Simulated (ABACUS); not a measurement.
# LaTe under changes of volume

One of the cells (33.324 Å³/atom); the others are scaled copies at fixed shape and fractional positions:

```xyz
2
Lattice="0.0000 3.2180 3.2180 3.2180 0.0000 3.2180 3.2180 3.2180 0.0000" Properties=species:S:1:pos:R:3 pbc="T T T"
La    0.0000    0.0000    0.0000
Te    3.2180    3.2180    3.2180
```

| Quantity | Value |
| --- | --- |
| Program | ABACUS 3.10.1 |
| Functional | PBE |
| Potentials or basis | PseudoDojo NC SR 0.4.1 PBE standard |
| Cutoff | 1510 eV |
| Density cutoff | 6041 eV |
| Basis | DZP LCAO (the cutoffs set its grid) |
| k mesh | 7 × 7 × 7 |
| Occupations | fermi-dirac, width 0.05 eV |
| Spin | no spin polarisation |

```tsv
volume (Å³/atom)	energy over the lowest point (meV/atom)	pressure (GPa)
31.325	?	?
31.991	35.67	4.9
32.658	18.50	3.4
33.324	7.16	2.1
33.991	1.25	0.9
34.657	0.00	-0.2
35.324	2.92	-1.2
```

Question: What does the run at 31.325 Å³/atom give?

Answer: Energy over the lowest point 59.22 meV/atom; pressure 6.5 GPa.

Worked out: A Birch-Murnaghan fit of order 3 (a polynomial in V^(-2/3)) to the other rows has its minimum at 34.51 Å³/atom with B0 = V·E''(V) = 53 GPa and B' = 5.0. It gives 59.56 meV/atom at 31.325 Å³/atom, against the run's 59.22, and -dE/dV = 6.6 GPa, against 6.5.

Energies are extrapolated to zero smearing.

Caveats: the atomic orbitals were generated for these runs and aren't a published set; the basis of atomic orbitals isn't converged, which shifts pressures, moduli and gaps.

Timing: 7 timed runs behind this (PBE equation of state; inputs of 2 atoms) took 6.5 to 8.2 s of wall time each (median 7.3 s), on 4 MPI ranks of Intel Xeon Platinum 8375C (Ice Lake). Launch command: `OMP_NUM_THREADS=1 mpirun -np 4 abacus > log`. The hosts were shared with other jobs, which can slow a run.
